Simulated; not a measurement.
Input file:

```yaml
crystal:
  lattice:
    - [3.1825784921, 0.0, 0.0]
    - [-1.5912892461, 2.7561938237, 0.0]
    - [0.0, 0.0, 28.6033856423]
  atoms:
    - { symbol: "N", position: [0.3333333333, 0.6666666667, 0.2622067224] }
    - { symbol: Ga, position: [0.6666666667, 0.3333333333, 0.2845754192] }
    - { symbol: "N", position: [0.6666666667, 0.3333333333, 0.3528502941] }
    - { symbol: Ga, position: [0.3333333333, 0.6666666667, 0.3752189909] }
    - { symbol: "N", position: [0.3333333333, 0.6666666667, 0.4434938658] }
    - { symbol: Ga, position: [0.6666666667, 0.3333333333, 0.4658625625] }
    - { symbol: "N", position: [0.6666666667, 0.3333333333, 0.5341374375] }
    - { symbol: Ga, position: [0.3333333333, 0.6666666667, 0.5565061342] }
    - { symbol: "N", position: [0.3333333333, 0.6666666667, 0.6247810091] }
    - { symbol: Ga, position: [0.6666666667, 0.3333333333, 0.6471497059] }
    - { symbol: "N", position: [0.6666666667, 0.3333333333, 0.7154245808] }
    - { symbol: Ga, position: [0.3333333333, 0.6666666667, 0.7377932776] }
basis:
  ecutwfc: 420
kpoints:
  mp_grid: { grid: [9, 9, 1] }
hamiltonian:
  xc: pbesol
scf:
  occupations: { method: gaussian, width: 0.05 }
  max_iter: 5
output:
  forces: true
  stress: true
  eigenvalues: true
efield:
  axis: 3
  dipole_correction: true
  ramp_width: 0.04
```

Run as
```bash
dft run input.yaml --threads 1 --pin off --max-ram 2560MiB --backend cpu --events-out ev --progress --plain --runs-dir out
```

Method: DFT PBEsol, scalar-relativistic, plane waves, PAW.

Abridged output (iterations and final results):

```
SCF iter   1: F=—  HF=-24733.501647 eV  |F-HF|=—  |Δ(HF+E_count)|=         —  Δρ=1.48e-2  dr2=4.41e0  ethr=1.77e-3  p=0.182 e·Å  D=1.32e-1 V/Å  ΔV_dip=-3.76 eV  dr2_dipole=4.46e0  V_vac-E_F(+/−)=3.66/7.42 eV  ⟨swp⟩=6.7  Hψ=3267  notcnv=0  defer=48
efield: sawtooth ramp at fractional position 0.9800 (placed from the atoms, in the widest stretch of the axis that holds none; the zero of the levels goes with the place), width 0.0400; the density the first Hamiltonian is built on has a dipole p = 0.182 e·Å; the dipole correction subtracts the counter field D = 1.32e-1 V/Å, which shifts the + side's vacuum level by -3.76 eV against the − side's; the planar-averaged density in the ramp window peaks in size at 3.3e-5 e/Å³
SCF iter   2: F=—  HF=-24733.458483 eV  |F-HF|=—  |Δ(HF+E_count)|=   4.32e-2  Δρ=1.10e-2  dr2=3.09e0  ethr=1.77e-3  p=0.147 e·Å  D=1.06e-1 V/Å  ΔV_dip=-3.04 eV  dr2_dipole=2.97e0  V_vac-E_F(+/−)=4.48/7.52 eV  ⟨swp⟩=2.1  Hψ=1114  notcnv=0  defer=66
SCF iter   3: F=—  HF=-24733.420411 eV  |F-HF|=—  |Δ(HF+E_count)|=   3.81e-2  Δρ=1.11e-2  dr2=3.53e0  ethr=1.77e-3  p=0.169 e·Å  D=1.22e-1 V/Å  ΔV_dip=-3.50 eV  dr2_dipole=3.83e0  V_vac-E_F(+/−)=4.06/7.56 eV  ⟨swp⟩=13.1  Hψ=6035  notcnv=0
SCF iter   4: F=—  HF=-24733.400491 eV  |F-HF|=—  |Δ(HF+E_count)|=   1.99e-2  Δρ=6.38e-3  dr2=5.35e-1  ethr=1.77e-3  p=0.161 e·Å  D=1.16e-1 V/Å  ΔV_dip=-3.32 eV  dr2_dipole=5.11e-1  V_vac-E_F(+/−)=4.24/7.55 eV  ⟨swp⟩=8.9  Hψ=4900  notcnv=0
SCF iter   5: F=—  HF=-24733.395115 eV  |F-HF|=—  |Δ(HF+E_count)|=   5.38e-3  Δρ=2.38e-3  dr2=2.11e-1  ethr=4.95e-4  p=0.158 e·Å  D=1.14e-1 V/Å  ΔV_dip=-3.26 eV  dr2_dipole=1.42e-1  V_vac-E_F(+/−)=4.30/7.55 eV  ⟨swp⟩=8.6  Hψ=5119  notcnv=0
WARN: efield: at this solve's end the planar-averaged density reaches -6.79e-5 e/Å³ inside the ramp window [0.9450, 0.0550] (bound 1e-5 e/Å³); by the running means of the window's planes the mean density over a ramp is at most 4.20e-5 e/Å³, which is held to the bound (the quickstart, § The vacuum guard, A window that rings); the window's nearer edge stands 5.93 Å from this solve's nearest atom along the axis. Its work functions, free energy, forces, stress, dipole, levels and responses can be off, and this figure does not tell by how much. A short vacuum, a low `basis.ecutwfc` or `basis.ecutrho_ratio` and negative occupations (`scf.occupations.method`) can put density there. See the manual's ...
Error: did not converge after 5 iterations: dr2 = 2.11e-1 (threshold 1.00e-7), under the density mixer `msr1`, which `scf.mixing.algorithm: auto` chose by the deck's other keys (type `scf.mixing.algorithm: msr1` to keep it); raise `scf.max_iter`, which need not help a stalled SCF, or adjust the mixing (`scf.mixing`) or, under a smearing, its width (`scf.occupations.width`, in either direction: another width is another result); this SCF holds its density and magnetisation to the symmetry operations that it keeps, and cannot end on a state that breaks one of them: if the state sought breaks one, re-run with `crystal.symmetry.detect: false`, without `crystal.symmetry.time_reversal: true`, on a  ...
```

The run did not converge.

It took 26 s on 1 thread of Arm Neoverse V1 (shared host), peak memory 0.46 GiB.